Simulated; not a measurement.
Set up this calculation, as the native input.

| Item | Value |
| --- | --- |
| Task | relaxation of cell and atoms |
| Functional | PBEsol |
| Potentials or basis | built-in PAW |
| Cutoff | 420 eV (not typed: the program's choice for these potentials) |
| k mesh | 5 × 8 × 5 |
| Occupations | fermi-dirac, width 0.05 eV |
| Spin | no spin polarisation |
| Hubbard terms | Ag d U = 5 eV |
| Hubbard projectors | ortho-atomic (the default) |
| Double counting | fll (the default) |

The system is AgO.

```
CELL_PARAMETERS angstrom
5.85170 0.00000 0.00000
0.00000 3.46740 0.00000
-1.66388 0.00000 5.22528
ATOMIC_POSITIONS crystal
Ag 0.50000 0.50000 0.00000
Ag 0.50000 0.00000 0.50000
Ag 0.00000 0.50000 0.50000
Ag 0.00000 0.00000 0.00000
O 0.29490 0.15300 0.71870
O 0.70510 0.65300 0.78130
O 0.70510 0.84700 0.28130
O 0.29490 0.34700 0.21870
```

The input as run:

input.yaml

```yaml
crystal:
  lattice:
    - [5.8517, 0.0, 0.0]
    - [0.0, 3.4674, 0.0]
    - [-1.6638825077, 0.0, 5.2252806088]
  atoms:
    - { symbol: Ag, position: [0.5, 0.5, 0.0] }
    - { symbol: Ag, position: [0.5, 0.0, 0.5] }
    - { symbol: Ag, position: [0.0, 0.5, 0.5] }
    - { symbol: Ag, position: [0.0, 0.0, 0.0] }
    - { symbol: O, position: [0.2949, 0.153, 0.7187] }
    - { symbol: O, position: [0.7051, 0.653, 0.7813] }
    - { symbol: O, position: [0.7051, 0.847, 0.2813] }
    - { symbol: O, position: [0.2949, 0.347, 0.2187] }
hamiltonian:
  xc: pbesol
  pseudopotentials: { kind: paw }
  hubbard: { sites: [{ species: Ag, l: d, u_eff: 5.0 }] }
kpoints:
  mp_grid: { grid: [5, 8, 5] }
scf:
  occupations: { method: fermi_dirac, width: 0.05 }
output:
  forces: true
  stress: true
  eigenvalues: true
relax:
  f_tol: 0.01
  max_steps: 40
  cell: { stress_tol: 0.05 }
```

Potentials or basis: built-in PAW.

Run with:

```sh
$ dft run input.yaml --threads 4 --pin off --max-ram 11264MiB --backend cpu --events-out ev --progress --plain --runs-dir out
```

It gave:

```json
{
  "Relaxed volume": "13.42 Å³/atom",
  "Relaxed cell": "a = 5.768 Å, b = 3.548 Å, c = 5.473 Å, α = 90.00°, β = 106.47°, γ = 90.00°",
  "Space group after relaxing (to 0.05 Å)": "P2_1/c (No. 14)",
  "Energy gained by relaxing": "4.7 meV/atom",
  "Ionic steps": "10",
  "Pressure after relaxing": "0.0 GPa",
  "Band gap on the k mesh": "0.34 eV, indirect (least direct gap 0.68 eV)"
}
```

Caveat: odd divisions of the mesh miss points on the zone boundary, where band edges often lie, so the gap on the mesh can be too wide; the plane-wave basis is chosen anew once the cell has moved, so the energies of steps on either side of that aren't comparable; the pressure holds a Pulay correction of +0.5 GPa for the finite cutoff; the PAW data sets come from PBE, with cores solved anew for the run's functional, which leaves a small shift of forces and pressure.

Run time: 74 s on 4 threads of Arm Neoverse V1, on a shared host, peak memory 0.84 GiB.
